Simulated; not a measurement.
# LaMg (Pm-3m): equation of state

How stiff is LaMg in PBEsol, and what volume does it want? The cell is scaled to several volumes.

Program: an electronic-structure code. These are calculated values, not measurements. Logs are shortened: lines on timing, memory, paths and dates and some standing lists are left out, and cuts for length are marked.

### 1 Starting point

Symmetry: Pm-3m, No. 221, cubic system. The conventional cell has a = 3.965 Å, b = 3.965 Å, c = 3.965 Å, α = 90.00°, β = 90.00°, γ = 90.00°. Around La (site symmetry m-3m) lie 8 Mg at 3.43 Å. Mg (site symmetry m-3m) is surrounded by 8 La at 3.43 Å.

### 2 Single point, PBEsol, 29.30 Å³/atom (volume scaled by 0.94)

File input.yaml:

```yaml
crystal:
  lattice:
    - [3.8840589211, 0.0, 0.0]
    - [0.0, 3.8840589211, 0.0]
    - [0.0, 0.0, 3.8840589211]
  atoms:
    - { symbol: La, position: [0.5, 0.5, 0.5] }
    - { symbol: Mg, position: [0.0, 0.0, 0.0] }
hamiltonian:
  xc: pbesol
  pseudopotentials: { kind: paw }
kpoints:
  mp_grid: { grid: [7, 7, 7] }
scf:
  occupations: { method: fermi_dirac, width: 0.05 }
output:
  forces: true
  stress: true
  eigenvalues: true
```

Potentials or basis: built-in PAW.

Started as:

```sh
> dft run input.yaml --threads 2 --pin off --max-ram 5632MiB --backend cpu --events-out ev --progress --plain --runs-dir out
```

Output:

```text
Warning: RAYON_NUM_THREADS=2 ignored (pool sized by the plan → 2); use --threads N
Engine: dft, x86_64-unknown-linux-gnu
Pseudopotentials: kind: paw
Pseudopotential: La, paw, valence charge 11, recommended cutoff 420 eV (normal), La.paw
Pseudopotential: Mg, paw, valence charge 10, recommended cutoff 420 eV (normal), Mg.paw
Functional definition: PBEsol
  exchange = pbesol_x
  correlation = pbesol_c
Crystal: 2 atoms, lattice volume = 58.595 Å³
Basis set: ecut = 420 eV, 1189 PW (Γ), exchange–correlation on 54×54×54 points (8 copies of the dense FFT grid, shifted against one another)
Bands: 15, of which v1, the nominal top of the filled ones, is band 11 counted from 1 (10 counted from 0)
Symmetry: 48 space group operations
Space group: Pm-3m (ITA 221), of the structure as read, at distance tolerance 3.9e-5 Å
k-points: 20 of 343
Non-local potential: La, projectors of the file, l = 0: 3, l = 1: 2, l = 2: 2, l = 3: 3
Non-local potential: Mg, projectors of the file, l = 0: 3, l = 1: 2, l = 2: 1
PAW form: soft (Blöchl's): semilocal exchange-correlation on the pseudo side does not see the compensation charge
PAW frozen core: La, regenerated for the run's functional, and the local potential with it (the file was generated under x = pbe(κ = 0.804, μ = 0.2195149727645171), c = pbe(β = 0.06672455060314922))
PAW frozen core: Mg, regenerated for the run's functional, and the local potential with it (the file was generated under x = pbe(κ = 0.804, μ = 0.2195149727645171), c = pbe(β = 0.06672455060314922))
PAW one-centre angular grid: La, 590 points (default); XC on 64 Gauss nodes
PAW one-centre angular grid: Mg, 110 points (default); XC on 64 Gauss nodes
Initial density: superposition of atomic densities (neutral atoms: chi_scale 0, normalization atom), corrected by the library's trained network
Initial wavefunctions: pseudopotential atomic-orbital guess
Functional: x = pbesol(κ = 0.804, μ = 0.12345679012345678), c = pbesol(β = 0.046)
SCF iter   1: F=—  HF=-8073.500514 eV  |F-HF|=—  |Δ(HF+E_count)|=         —  Δρ=2.30e-3  dr2=1.33e-3  ethr=1.77e-3  ⟨swp⟩=4.0  Hψ=1318  notcnv=0
preconditioner: auto → Kerker (q_TF=auto, 2.299 Å⁻¹)  [metal: Δε(μ)=0.025 eV  Ē_g=2.900 eV  σ=0.050 eV  W_gap=0.13  n_scr=18 (ndim 8)  ℏωp=10.8 eV  f_vac=0.000  D(μ)=3.36/eV (n_scr^D=26)]
SCF iter   2: F=—  HF=-8073.499783 eV  |F-HF|=—  |Δ(HF+E_count)|=   7.31e-4  Δρ=1.14e-3  dr2=3.83e-4  ethr=6.33e-6  ⟨swp⟩=2.2  Hψ=773  notcnv=0
SCF iter   3: F=—  HF=-8073.499816 eV  |F-HF|=—  |Δ(HF+E_count)|=   3.25e-5  Δρ=2.72e-4  dr2=3.51e-5  ethr=1.82e-6  ⟨swp⟩=2.0  Hψ=550  notcnv=0
SCF iter   4: F=—  HF=-8073.499813 eV  |F-HF|=—  |Δ(HF+E_count)|=   2.72e-6  Δρ=4.10e-5  dr2=1.20e-6  ethr=1.67e-7  ⟨swp⟩=1.9  Hψ=340  notcnv=0
SCF iter   5: F=—  HF=-8073.499813 eV  |F-HF|=—  |Δ(HF+E_count)|=   2.54e-8  Δρ=1.26e-5  dr2=1.12e-7  ethr=5.72e-9  ⟨swp⟩=2.0  Hψ=410  notcnv=0
SCF iter   6: F=-8073.499813 eV  HF=-8073.499813 eV  |F-HF|=2.47e-9  |Δ(HF+E_count)|=   2.03e-8  Δρ=2.39e-6  dr2=5.05e-9  ethr=4.76e-10  ⟨swp⟩=4.5  Hψ=1099  notcnv=0
SCF 1 converged in 6 iterations: F = -8073.499813 eV  dr2 = 5.05e-9
SCF converged after 6 iterations
Free energy (F): -8073.499813 eV
Harris-Foulkes:  -8073.499813 eV  (|F-HF|=2.47e-9)
Internal energy: -8073.474444 eV  (E = F + TS)
E sigma→0 (E₀):  -8073.487129 eV
Entropy (-TS):   -0.025369 eV (-12.684 meV/atom)
Fermi energy:    8.964931 eV
--- Per-component energies (eV) ---
  E_band       = -384.592072
  E_kinetic    = 267.788939
  E_local      = -1967.778457  (includes V_loc(G=0)·N_el)
  E_nonlocal   = 192.878839
  E_hartree    = 698.593385
  E_xc         = -166.503342
  E_vxc        = -183.733411  (∫ρ·V_xc dr)
  E_paw        = -5609.304181  (= ΣΔE_a)
  E_vpaw       = -90.932172  (= ΣTr[D̂ρ^β])
  E_aug_tail   = -0.000001  (compensation charges beyond the density's cutoff)
  E_ewald      = -1489.377999
  E_core_change = 0.228372  (= ΣΔE_core)
  E_smearing   = -0.025369  (= −TS)
  E_closure    = 0.000000  (closes the sum)
  Σ components = -8073.499813   (vs F -8073.499813, Δ=0.00e0)
--- Forces (eV/Å), atoms counted from 1 ---
  atom   1  La     0.00000000     0.00000000     0.00000000
  atom   2  Mg     0.00000000    -0.00000000     0.00000000
  max |Σ_I F_I| component: 7.87e-30 eV/Å
--- Stress (GPa, compression-positive) ---
        0.966316       0.000000       0.000000
        0.000000       0.966316       0.000000
        0.000000       0.000000       0.966316
  P = ⅓ Tr σ = 0.9663 GPa (9.663 kbar)
--- Band table (eV; the first three rows and the last of 20) ---
  k-point 0: bands = ["-66.0367", "-32.9814", "-32.9814", "-32.9814", "-23.7466", "-7.1779", "-7.1779", "-7.1779", "4.1263", "8.3509", "8.3509", "10.7343", "10.7343", "10.7343", "10.8076"]
  k-point 1: bands = ["-66.0367", "-32.9817", "-32.9814", "-32.9814", "-23.7380", "-7.3009", "-7.1671", "-7.1671", "4.4227", "8.4677", "8.5115", "10.6177", "10.7154", "10.7154", "10.7655"]
  k-point 2: bands = ["-66.0367", "-32.9825", "-32.9813", "-32.9813", "-23.7188", "-7.5631", "-7.1426", "-7.1426", "5.2009", "8.4346", "8.7780", "10.5192", "10.6031", "10.6031", "10.6325"]
  k-point 19: bands = ["-66.0366", "-32.9827", "-32.9827", "-32.9827", "-23.6217", "-7.5893", "-7.5845", "-7.5845", "7.1457", "7.5141", "7.5141", "9.7460", "10.7989", "10.8002", "10.8002"]
```

It took 1.3 s on 2 threads of Intel Xeon Platinum 8259CL at 2.50GHz (Skylake/Cascade Lake), shared host; peak memory 0.38 GiB.

Results:

| Item | Value |
| --- | --- |
| Free energy | -8073.4998 eV |
| Pressure | 1.0 GPa |
| Band gap on the k mesh | none (metal or under the smearing width) |

Caveat: the PAW data sets come from PBE, with cores solved anew for the run's functional, which leaves a small shift of forces and pressure.

### 3 Single point, PBEsol, 29.92 Å³/atom (volume scaled by 0.96)

Edit input.yaml of step 2 so:

```diff
@@ -2,5 +2,5 @@
   lattice:
-    - [3.8840589211, 0.0, 0.0]
-    - [0.0, 3.8840589211, 0.0]
-    - [0.0, 0.0, 3.8840589211]
+    - [3.9114123499, 0.0, 0.0]
+    - [0.0, 3.9114123499, 0.0]
+    - [0.0, 0.0, 3.9114123499]
   atoms:
```

Potentials or basis: built-in PAW.

Started as:

```sh
> dft run input.yaml --threads 2 --pin off --max-ram 5632MiB --backend cpu --events-out ev --progress --plain --runs-dir out
```

Output:

```text
Warning: RAYON_NUM_THREADS=2 ignored (pool sized by the plan → 2); use --threads N
[... 7 set-up lines as earlier in the session ...]
Crystal: 2 atoms, lattice volume = 59.841 Å³
Basis set: ecut = 420 eV, 1189 PW (Γ), exchange–correlation on 54×54×54 points (8 copies of the dense FFT grid, shifted against one another)
Bands: 15, of which v1, the nominal top of the filled ones, is band 11 counted from 1 (10 counted from 0)
[... 2 set-up lines as earlier in the session ...]
k-points: 20 of 343
[... 10 set-up lines as earlier in the session ...]
SCF iter   1: F=—  HF=-8073.504694 eV  |F-HF|=—  |Δ(HF+E_count)|=         —  Δρ=2.29e-3  dr2=1.37e-3  ethr=1.77e-3  ⟨swp⟩=3.8  Hψ=1315  notcnv=0
preconditioner: auto → Kerker (q_TF=auto, 2.291 Å⁻¹)  [metal: Δε(μ)=0.038 eV  Ē_g=2.852 eV  σ=0.050 eV  W_gap=0.19  n_scr=18 (ndim 8)  ℏωp=10.7 eV  f_vac=0.000  D(μ)=3.37/eV (n_scr^D=26)]
SCF iter   2: F=—  HF=-8073.504102 eV  |F-HF|=—  |Δ(HF+E_count)|=   5.92e-4  Δρ=1.14e-3  dr2=3.91e-4  ethr=6.55e-6  ⟨swp⟩=2.1  Hψ=772  notcnv=0
SCF iter   3: F=—  HF=-8073.504139 eV  |F-HF|=—  |Δ(HF+E_count)|=   3.66e-5  Δρ=2.72e-4  dr2=3.55e-5  ethr=1.86e-6  ⟨swp⟩=2.0  Hψ=564  notcnv=0
SCF iter   4: F=—  HF=-8073.504145 eV  |F-HF|=—  |Δ(HF+E_count)|=   6.16e-6  Δρ=4.18e-5  dr2=1.24e-6  ethr=1.69e-7  ⟨swp⟩=1.9  Hψ=340  notcnv=0
SCF iter   5: F=—  HF=-8073.504145 eV  |F-HF|=—  |Δ(HF+E_count)|=   2.30e-8  Δρ=1.24e-5  dr2=1.09e-7  ethr=5.91e-9  ⟨swp⟩=2.0  Hψ=403  notcnv=0
SCF iter   6: F=-8073.504145 eV  HF=-8073.504145 eV  |F-HF|=2.32e-9  |Δ(HF+E_count)|=   1.21e-8  Δρ=2.28e-6  dr2=4.83e-9  ethr=4.76e-10  ⟨swp⟩=4.3  Hψ=1066  notcnv=0
SCF 1 converged in 6 iterations: F = -8073.504145 eV  dr2 = 4.83e-9
SCF converged after 6 iterations
Free energy (F): -8073.504145 eV
Harris-Foulkes:  -8073.504145 eV  (|F-HF|=2.32e-9)
Internal energy: -8073.478604 eV  (E = F + TS)
E sigma→0 (E₀):  -8073.491375 eV
Entropy (-TS):   -0.025541 eV (-12.770 meV/atom)
Fermi energy:    8.740212 eV
--- Per-component energies (eV) ---
  E_band       = -389.916900
  E_kinetic    = 267.207456
  E_local      = -1982.920055  (includes V_loc(G=0)·N_el)
  E_nonlocal   = 192.871509
  E_hartree    = 703.662926
  E_xc         = -166.206931
  E_vxc        = -183.338478  (∫ρ·V_xc dr)
  E_paw        = -5609.359456  (= ΣΔE_a)
  E_vpaw       = -91.060658  (= ΣTr[D̂ρ^β])
  E_aug_tail   = 0.000002  (compensation charges beyond the density's cutoff)
  E_ewald      = -1478.962427
  E_core_change = 0.228372  (= ΣΔE_core)
  E_smearing   = -0.025541  (= −TS)
  E_closure    = 0.000000  (closes the sum)
  Σ components = -8073.504145   (vs F -8073.504145, Δ=0.00e0)
--- Forces (eV/Å), atoms counted from 1 ---
  atom   1  La     0.00000000    -0.00000000     0.00000000
  atom   2  Mg     0.00000000     0.00000000     0.00000000
  max |Σ_I F_I| component: 2.61e-30 eV/Å
--- Stress (GPa, compression-positive) ---
        0.159921      -0.000000       0.000000
        0.000000       0.159921       0.000000
        0.000000       0.000000       0.159921
  P = ⅓ Tr σ = 0.1599 GPa (1.599 kbar)
--- Band table (eV; the first three rows and the last of 20) ---
  k-point 0: bands = ["-66.2945", "-33.2388", "-33.2388", "-33.2388", "-24.0221", "-7.4613", "-7.4613", "-7.4613", "3.9300", "8.1553", "8.1553", "10.4545", "10.4545", "10.4545", "10.5271"]
  k-point 1: bands = ["-66.2945", "-33.2391", "-33.2388", "-33.2388", "-24.0143", "-7.5757", "-7.4512", "-7.4512", "4.2191", "8.2695", "8.3032", "10.3425", "10.4379", "10.4379", "10.4875"]
  k-point 2: bands = ["-66.2945", "-33.2398", "-33.2387", "-33.2387", "-23.9967", "-7.8206", "-7.4284", "-7.4284", "4.9831", "8.1960", "8.5723", "10.2510", "10.3383", "10.3383", "10.3623"]
  k-point 19: bands = ["-66.2944", "-33.2400", "-33.2400", "-33.2400", "-23.9080", "-7.8470", "-7.8426", "-7.8426", "6.9533", "7.3260", "7.3260", "9.4913", "10.5149", "10.5172", "10.5172"]
```

Wall time 1.3 s (2 threads of Intel Xeon Platinum 8259CL at 2.50GHz (Skylake/Cascade Lake), shared host); peak memory 0.38 GiB.

Results:

| Property | Result |
| --- | --- |
| Free energy | -8073.5041 eV |
| Pressure | 0.2 GPa |
| Band gap on the k mesh | none (metal or under the smearing width) |

Caveat: the PAW data sets come from PBE, with cores solved anew for the run's functional, which leaves a small shift of forces and pressure.

### 4 Single point, PBEsol, 30.54 Å³/atom (volume scaled by 0.98)

Edit input.yaml of step 3 so:

```diff
@@ -2,5 +2,5 @@
   lattice:
-    - [3.9114123499, 0.0, 0.0]
-    - [0.0, 3.9114123499, 0.0]
-    - [0.0, 0.0, 3.9114123499]
+    - [3.9383884599, 0.0, 0.0]
+    - [0.0, 3.9383884599, 0.0]
+    - [0.0, 0.0, 3.9383884599]
   atoms:
```

Started as:

```sh
> dft run input.yaml --threads 2 --pin off --max-ram 5632MiB --backend cpu --events-out ev --progress --plain --runs-dir out
```

Wall time 1.4 s (2 threads of Intel Xeon Platinum 8259CL at 2.50GHz (Skylake/Cascade Lake), shared host); peak memory 0.38 GiB.

It converged, with:

```yaml
Free_energy: -8073.5025 eV
Pressure: -0.6 GPa
Band_gap_on_the_k_mesh: none (metal or under the smearing width)
```

Caveat: the PAW data sets come from PBE, with cores solved anew for the run's functional, which leaves a small shift of forces and pressure.

### 5 Single point, PBEsol, 31.17 Å³/atom

Edit input.yaml of step 4 so:

```diff
@@ -2,5 +2,5 @@
   lattice:
-    - [3.9383884599, 0.0, 0.0]
-    - [0.0, 3.9383884599, 0.0]
-    - [0.0, 0.0, 3.9383884599]
+    - [3.965, 0.0, 0.0]
+    - [0.0, 3.965, 0.0]
+    - [0.0, 0.0, 3.965]
   atoms:
```

Started as:

```sh
> dft run input.yaml --threads 2 --pin off --max-ram 5632MiB --backend cpu --events-out ev --progress --plain --runs-dir out
```

It took 1.5 s on 2 threads of Intel Xeon Platinum 8259CL at 2.50GHz (Skylake/Cascade Lake), shared host; peak memory 0.38 GiB.

It converged, with:

```yaml
Free_energy: -8073.4954 eV
Pressure: -1.2 GPa
Band_gap_on_the_k_mesh: none (metal or under the smearing width)
```

Caveat: the PAW data sets come from PBE, with cores solved anew for the run's functional, which leaves a small shift of forces and pressure.

### 6 Single point, PBEsol, 31.79 Å³/atom (volume scaled by 1.02)

Edit input.yaml of step 5 so:

```diff
@@ -2,5 +2,5 @@
   lattice:
-    - [3.965, 0.0, 0.0]
-    - [0.0, 3.965, 0.0]
-    - [0.0, 0.0, 3.965]
+    - [3.9912590434, 0.0, 0.0]
+    - [0.0, 3.9912590434, 0.0]
+    - [0.0, 0.0, 3.9912590434]
   atoms:
```

Potentials or basis: built-in PAW.

Started as:

```sh
> dft run input.yaml --threads 2 --pin off --max-ram 5632MiB --backend cpu --events-out ev --progress --plain --runs-dir out
```

Wall time 1.4 s (2 threads of Intel Xeon Platinum 8259CL at 2.50GHz (Skylake/Cascade Lake), shared host); peak memory 0.38 GiB.

Results (log left out):

```yaml
Free_energy: -8073.4833 eV
Pressure: -1.9 GPa
Band_gap_on_the_k_mesh: none (metal or under the smearing width)
```

Caveat: the PAW data sets come from PBE, with cores solved anew for the run's functional, which leaves a small shift of forces and pressure.

### 7 Single point, PBEsol, 32.41 Å³/atom (volume scaled by 1.04)

Edit input.yaml of step 6 so:

```diff
@@ -2,5 +2,5 @@
   lattice:
-    - [3.9912590434, 0.0, 0.0]
-    - [0.0, 3.9912590434, 0.0]
-    - [0.0, 0.0, 3.9912590434]
+    - [4.0171770361, 0.0, 0.0]
+    - [0.0, 4.0171770361, 0.0]
+    - [0.0, 0.0, 4.0171770361]
   atoms:
```

Started as:

```sh
> dft run input.yaml --threads 2 --pin off --max-ram 5632MiB --backend cpu --events-out ev --progress --plain --runs-dir out
```

Wall time 1.4 s (2 threads of Intel Xeon Platinum 8259CL at 2.50GHz (Skylake/Cascade Lake), shared host); peak memory 0.38 GiB.

It converged, with:

- Free energy: -8073.4666 eV
- Pressure: -2.4 GPa
- Band gap on the k mesh: none (metal or under the smearing width)

Caveat: the PAW data sets come from PBE, with cores solved anew for the run's functional, which leaves a small shift of forces and pressure.

### 8 Single point, PBEsol, 33.04 Å³/atom (volume scaled by 1.06)

Edit input.yaml of step 7 so:

```diff
@@ -2,5 +2,5 @@
   lattice:
-    - [4.0171770361, 0.0, 0.0]
-    - [0.0, 4.0171770361, 0.0]
-    - [0.0, 0.0, 4.0171770361]
+    - [4.0427648409, 0.0, 0.0]
+    - [0.0, 4.0427648409, 0.0]
+    - [0.0, 0.0, 4.0427648409]
   atoms:
```

Started as:

```sh
> dft run input.yaml --threads 2 --pin off --max-ram 5632MiB --backend cpu --events-out ev --progress --plain --runs-dir out
```

Wall time 1.6 s (2 threads of Intel Xeon Platinum 8259CL at 2.50GHz (Skylake/Cascade Lake), shared host); peak memory 0.38 GiB.

Results (log left out):

| Item | Value |
| --- | --- |
| Free energy | -8073.4458 eV |
| Pressure | -2.9 GPa |
| Band gap on the k mesh | none (metal or under the smearing width) |

Caveat: the PAW data sets come from PBE, with cores solved anew for the run's functional, which leaves a small shift of forces and pressure.

### 9 Equation of state, PBEsol

Potentials or basis: built-in PAW.

This step only gathers the single runs of the series.

Results:

```yaml
Equilibrium_volume: 30.05 Å³/atom
Bulk_modulus: 36 GPa
Pressure_derivative_of_the_bulk_modulus: 3.5
```

Energy against volume, from the lowest point:
| volume (Å³/atom) | energy (meV/atom) |
| --- | --- |
| 29.297 | 2.17 |
| 29.921 | 0.00 |
| 30.544 | 0.83 |
| 31.167 | 4.39 |
| 31.791 | 10.44 |
| 32.414 | 18.76 |
| 33.037 | 29.16 |

The run has no spin-orbit coupling, so splittings on La are missing.
